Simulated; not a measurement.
The system is TaRu.

```
CELL_PARAMETERS angstrom
3.18700 0.00000 0.00000
0.00000 3.18700 0.00000
0.00000 0.00000 3.18700
ATOMIC_POSITIONS crystal
Ta 0.50000 0.50000 0.50000
Ru 0.00000 0.00000 0.00000
```

```yaml
Program: an electronic-structure code
Task: single point
Functional: PBE
Potentials_or_basis: all-electron LAPW, scalar-relativistic
Cutoff: 271 eV (chosen from the basis error)
Basis_error_allowed: 0.001 eV/atom
k_mesh: 8 × 8 × 8
Occupations: fermi-dirac, width 0.05 eV
Spin: no spin polarisation
```

On this cell: pressure -2.6 GPa; largest force zero by symmetry; band gap on the k mesh none (metal or under the smearing width).

The same run follows on a disturbed copy (atoms moved at random, drawn with an rms of 0.05 Å):

```xyz
2
Lattice="3.1870 0.0000 0.0000 0.0000 3.1870 0.0000 0.0000 0.0000 3.1870" Properties=species:S:1:pos:R:3 pbc="T T T"
Ta    1.5433    1.5920    1.6157
Ru   -0.0075   -0.0529    0.0197
```

Problem. What does the disturbed cell give?

Solution. The energy (extrapolated to zero smearing) moves by +4.3 meV/atom; pressure -2.3 GPa; largest force 0.263 eV/Å; band gap on the k mesh none (metal or under the smearing width).

Forces in eV/Å, atoms in the order of the input:
```
Ta   0.170 -0.201 -0.010
Ru  -0.170  0.201  0.010
```

Stress tensor (GPa, compression positive):
```
-2.39 -0.12  0.00
-0.12 -2.51  0.01
 0.00  0.01 -2.12
```

Of two timed runs behind this (PBE single point; inputs of 2 atoms), the shorter took 18 s of wall time and the longer 4 min, on one thread of Arm Neoverse V1. Launch command: `dft run input.yaml --threads 1 --pin off --max-ram 3072MiB --backend cpu --events-out ev --progress --plain --runs-dir out`. The hosts were shared with other jobs. The program was a development build.
